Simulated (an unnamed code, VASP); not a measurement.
**One calculation of Re, two programs**

```xyz
2
Lattice="2.6029 0.0000 0.0000 -1.3015 2.2542 0.0000 0.0000 0.0000 4.1620" Properties=species:S:1:pos:R:3 pbc="T T T"
Re    0.0000    1.5028    1.0405
Re    1.3015    0.7514    3.1215
```

Alike in both runs: task electric field gradients; functional PBE; k mesh 18 × 18 × 10; occupations fermi-dirac, width 0.05 eV; no spin polarisation.

|  | VASP | unnamed code |
| --- | --- | --- |
| version | VASP 6.6.1 | unnamed code |
| potentials or method | VASP PAW PBE potentials, release 64 (Re) | PAW with the unnamed code's default frozen-core files, scalar-relativistic |
| plane-wave cutoff (eV) | 520 | 420 |
| valence electrons in the cell | 14 | 30 |

```tsv
	VASP	unnamed code	unnamed code less VASP
Vzz of the field gradient on the site that differs most (V/Å²)	-108.7	-88.6	+20.12
```

The two sets of potentials don't hold the same shells in valence. The unnamed code warned: «gradients_without_spin_orbit».

 The runs have no spin-orbit coupling, so splittings on Re are missing.
